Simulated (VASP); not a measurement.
Runs of VASP 6.6.1 on Ti2O. It takes space group P-3m1 (No. 164, trigonal). Conventional cell: a = 2.919 Å, b = 2.919 Å, c = 4.713 Å, α = 90.00°, β = 90.00°, γ = 120.00°. Ti (site symmetry 3m) is surrounded by 3 O at 2.14 Å. Around O (site symmetry -3m) lie 6 Ti at 2.14 Å. 

| level | potentials or basis | further INCAR settings | pressure (GPa) | largest force (eV/Å) |
| --- | --- | --- | --- | --- |
| PW91 | VASP PAW PBE potentials, release 64 (Ti_sv, O) | ALGO = Fast; EDIFF = 1e-06 | 11.8 | 1.05 |
| r2SCAN | VASP PAW PBE potentials, release 64 (Ti_sv, O) | ALGO = Normal; EDIFF = 1e-06 | 10.2 | 1.00 |
| PBEsol | VASP PAW PBE potentials, release 64 (Ti_sv, O) | ALGO = Fast; EDIFF = 1e-06 | 4.7 | 1.28 |
| BLYP | VASP PAW PBE potentials, release 64 (Ti_sv, O) | ALGO = Fast; EDIFF = 1e-06 | 18.5 | 0.76 |
| revPBE | VASP PAW PBE potentials, release 64 (Ti_sv, O) | ALGO = Fast; EDIFF = 1e-06 | 15.6 | 0.97 |
| AM05 | VASP PAW PBE potentials, release 64 (Ti_sv, O) | ALGO = Fast; EDIFF = 1e-06 | 4.6 | 1.31 |
| LDA | VASP PAW LDA potentials, release 64 (Ti_sv, O) | ALGO = Fast; EDIFF = 1e-06 | -1.2 | (a) |
| SCAN | VASP PAW PBE potentials, release 64 (Ti_sv, O) | ALGO = Normal; EDIFF = 1e-06 | 9.4 | 0.95 |
| RPBE | VASP PAW PBE potentials, release 64 (Ti_sv, O) | ALGO = Fast; EDIFF = 1e-06 | 16.9 | 0.93 |
| TPSS | VASP PAW PBE potentials, release 64 (Ti_sv, O) | ALGO = Normal; EDIFF = 1e-06 | (b) | 1.17 |

Alike in all rows: task band structure; no spin polarisation; cell as given; k mesh 10 × 10 × 6; cutoff (eV) 520; smearing fermi-dirac 0.05 eV.

Q: Estimate the missing entries.

A: (a) 1.41; (b) 9.2.

Caveats: the PAW data sets were made with another functional, which shifts forces and pressure a little (some runs); forces of over 1 eV/Å show positions far from the minimum, so gaps and moduli don't describe the material at rest (some runs).

Runs at the PBE level aren't shown here.

Run times: 10 timed runs behind this (inputs of 3 atoms) needed 81 s to 3.6 min of wall time each (median 1.8 min), on one MPI rank of Intel Xeon 6975P-C (Granite Rapids). Among them: LDA band structure, 81 s; PW91 band structure, 96 s; revPBE band structure, 1.7 min; AM05 band structure, 1.9 min; r2SCAN band structure, 2.8 min; TPSS band structure, 3.6 min. Launch command: `mpirun -np 1 vasp_std > vasp.out`. The times give a sense of scale, and aren't a controlled comparison. The hosts were shared, so the times are rough.
